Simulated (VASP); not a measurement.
A run of VASP 6.6.1 is set up as follows.

File INCAR:

```
ALGO = Fast
EDIFF = 1E-7
ENCUT = 520
ISIF = 2
ISMEAR = -1
LASPH = T
LCHARG = F
LREAL = F
LWAVE = F
NELM = 100
PREC = Accurate
SIGMA = 0.05
```

KPOINTS

```
k-points
0
Gamma
  3 7 6
```

POSCAR

```
GeSe
1.0
   10.7900000000      0.0000000000      0.0000000000
    0.0000000000      3.8200000000      0.0000000000
    0.0000000000      0.0000000000      4.3800000000
Se Ge
4 4
Direct
    0.1480000000      0.2500000000      0.5030000000
    0.6480000000      0.2500000000      0.9970000000
    0.3520000000      0.7500000000      0.0030000000
    0.8520000000      0.7500000000      0.4970000000
    0.8790000000      0.2500000000      0.1060000000
    0.3790000000      0.2500000000      0.3940000000
    0.6210000000      0.7500000000      0.6060000000
    0.1210000000      0.7500000000      0.8940000000
```

The input KPOINTS_OPT:

```
path GXSYGZURTZ,YT,UX,SR
15
line-mode
reciprocal
 0.0000000000  0.0000000000  0.0000000000  G
 0.0000000000  0.5000000000  0.0000000000  X

 0.0000000000  0.5000000000  0.0000000000  X
 0.0000000000  0.5000000000  0.5000000000  S

 0.0000000000  0.5000000000  0.5000000000  S
 0.0000000000  0.0000000000  0.5000000000  Y

 0.0000000000  0.0000000000  0.5000000000  Y
 0.0000000000  0.0000000000  0.0000000000  G

 0.0000000000  0.0000000000  0.0000000000  G
 0.5000000000  0.0000000000  0.0000000000  Z

 0.5000000000  0.0000000000  0.0000000000  Z
 0.5000000000  0.5000000000  0.0000000000  U

 0.5000000000  0.5000000000  0.0000000000  U
 0.5000000000  0.5000000000  0.5000000000  R

 0.5000000000  0.5000000000  0.5000000000  R
 0.5000000000  0.0000000000  0.5000000000  T

 0.5000000000  0.0000000000  0.5000000000  T
 0.5000000000  0.0000000000  0.0000000000  Z

 0.0000000000  0.0000000000  0.5000000000  Y
 0.5000000000  0.0000000000  0.5000000000  T

 0.5000000000  0.5000000000  0.0000000000  U
 0.0000000000  0.5000000000  0.0000000000  X

 0.0000000000  0.5000000000  0.5000000000  S
 0.5000000000  0.5000000000  0.5000000000  R
```

Potentials or basis: VASP PAW LDA potentials, release 64 (Se, Ge_d).

Command:

```bash
$ cat potpaw_LDA.64/Se/POTCAR potpaw_LDA.64/Ge_d/POTCAR > POTCAR
$ mpirun -np 1 vasp_std > vasp.out
```

Estimate the largest force.

0.171 eV/Å.

Predict the band gap along the path.

0.57 eV, indirect (least direct gap 0.67 eV).

What does it give for the pressure?

-1.5 GPa.

What does it give for the band gap on the k mesh?

0.57 eV, indirect (least direct gap 0.67 eV).

Levels at the corners of the path, in eV from the valence-band top:
```
point  band 38  band 39  band 40  band 41  band 42  band 43
    Γ    -1.11    -0.82    -0.10     0.57     2.60     2.67
    X    -1.50    -1.23    -1.23     1.08     1.08     1.13
    X    -1.50    -1.23    -1.23     1.08     1.08     1.13
    S    -2.27    -1.56    -1.56     2.90     2.90     3.22
    S    -2.27    -1.56    -1.56     2.90     2.90     3.22
    Y    -1.05    -0.42    -0.42     1.27     1.27     2.02
    Y    -1.05    -0.42    -0.42     1.27     1.27     2.02
    Γ    -1.11    -0.82    -0.10     0.57     2.60     2.67
    Γ    -1.11    -0.82    -0.10     0.57     2.60     2.67
    Z    -1.63    -0.40    -0.40     2.28     2.28     2.46
    Z    -1.63    -0.40    -0.40     2.28     2.28     2.46
    U    -1.63    -1.63    -1.63     1.42     1.42     1.42
    U    -1.63    -1.63    -1.63     1.42     1.42     1.42
    R    -1.50    -1.50    -1.50     2.49     2.49     2.49
    R    -1.50    -1.50    -1.50     2.49     2.49     2.49
    T    -0.67    -0.52    -0.52     1.32     1.32     1.99
    T    -0.67    -0.52    -0.52     1.32     1.32     1.99
    Z    -1.63    -0.40    -0.40     2.28     2.28     2.46
    Y    -1.05    -0.42    -0.42     1.27     1.27     2.02
    T    -0.67    -0.52    -0.52     1.32     1.32     1.99
    U    -1.63    -1.63    -1.63     1.42     1.42     1.42
    X    -1.50    -1.23    -1.23     1.08     1.08     1.13
    S    -2.27    -1.56    -1.56     2.90     2.90     3.22
    R    -1.50    -1.50    -1.50     2.49     2.49     2.49
```

Time and hardware: the LDA band structure behind this (8 atoms in its input) took 15 min on one MPI rank of Intel Xeon Platinum 8488C (Sapphire Rapids). The host was shared with other jobs, which can slow a run.
